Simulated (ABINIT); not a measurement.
A calculation with ABINIT 10.8.3 (patched build) of CaZn (native input, structure from a POSCAR):

The input run.abi:

```
# Pseudopotentials
pp_dirpath "./"
pseudos "Zn.GGA_PBE-JTH.xml, Ca.GGA_PBE-JTH.xml"

# Structure
structure "poscar:POSCAR"
natom 2

# Plane-wave basis
ecut 22.0
pawecutdg 44.0
pawxcdev 0

# k points
kptopt 1
ngkpt 8 8 6
nshiftk 1
shiftk 0.0 0.0 0.0

# Exchange and correlation
ixc 11

# Bands and occupations
nband 15
occopt 3
tsmear 0.00183747

# SCF cycle
nstep 100
tolvrs 1.0e-9

# Output
iomode 3
prtwf 0
prteig 0
prtebands 0
enunit 2
prtden 1
prtvha 1
prtvclmb 1
prtpot 1
```

The input POSCAR:

```
CaZn
1.0
    3.9181702110      0.0000000000      0.0000000000
   -1.9590851055      3.3932349391      0.0000000000
    0.0000000000      0.0000000000      4.3306280000
Zn Ca
1 1
Direct
    0.6666666667      0.3333333333      0.5000000000  Zn
    0.0000000000      0.0000000000      0.0000000000  Ca
```

Potentials or basis: JTH PAW PBE v2.0.

The run is started by

```bash
$ abinit run.abi > log 2>&1
```

The cell comes from a database or a generator and needn't be the stable form of this composition.

**Question.** Write the same calculation in another form: ASE script, Cartesian positions.

**Answer.** As run:

run.py

```python
import json, os
import numpy as np
from ase.units import GPa
from ase.calculators.abinit import Abinit, AbinitProfile
from ase.io import read

atoms = read('CaZn.xyz')

profile = AbinitProfile(command='abinit', pp_paths=[os.path.abspath('pseudos')])
params = dict(
    pps='pawxml', xc='PBE',
    ecut=598.6505,
    pawecutdg=1197.301,
    pawxcdev=0,
    kptopt=1,
    ngkpt=[8, 8, 6],
    nshiftk=1,
    shiftk=[0.0, 0.0, 0.0],
    ixc=11,
    nband=15,
    occopt=3,
    tsmear=0.05,
    nstep=100,
    tolvrs=1e-09,
    prtwf=0,
    prtden=0,
)

atoms.calc = Abinit(profile=profile, directory='run', **params)
energy = atoms.get_potential_energy()
forces = atoms.get_forces()
stress = atoms.get_stress()
print(f'energy {energy:.6f} eV')
print('forces (eV/A)')
print(np.round(forces, 5))
print('stress (GPa, Voigt, tension positive)', np.round(stress / GPa, 4))
json.dump(dict(energy=energy, forces=forces.tolist(), stress=stress.tolist(), cell=atoms.cell.tolist(), frac=atoms.get_scaled_positions(wrap=False).tolist()), open('results.json', 'w'))
```

Contents of CaZn.xyz:

```xyz
2
Lattice="3.9181702110 0.0000000000 0.0000000000 -1.9590851055 3.3932349391 0.0000000000 0.0000000000 0.0000000000 4.3306280000" Properties=species:S:1:pos:R:3 pbc="T T T"
Zn     1.9590851057      1.1310783129      2.1653140000
Ca     0.0000000000      0.0000000000      0.0000000000
```

Potentials or basis: JTH PAW PBE v2.0.

Run with:

```sh
$ python run.py
```

Both were run:

|  | native input, structure from a POSCAR | ASE script, Cartesian positions |
| --- | --- | --- |
| Pressure | -0.4 GPa | -0.4 GPa |
| Band gap on the k mesh | none (metal or under the smearing width) | none (metal or under the smearing width) |
| Valence electrons inside the program's atomic spheres | Zn 10.67; Ca 7.41 | Zn 10.67; Ca 7.41 |

Keys that steer only the numerical path or the files written may differ.

Of two timed runs behind this (PBE single point; inputs of 2 atoms), the shorter needed 34 s of wall time and the longer 35 s, on one thread of Arm Neoverse V2. The hosts were shared with other jobs.
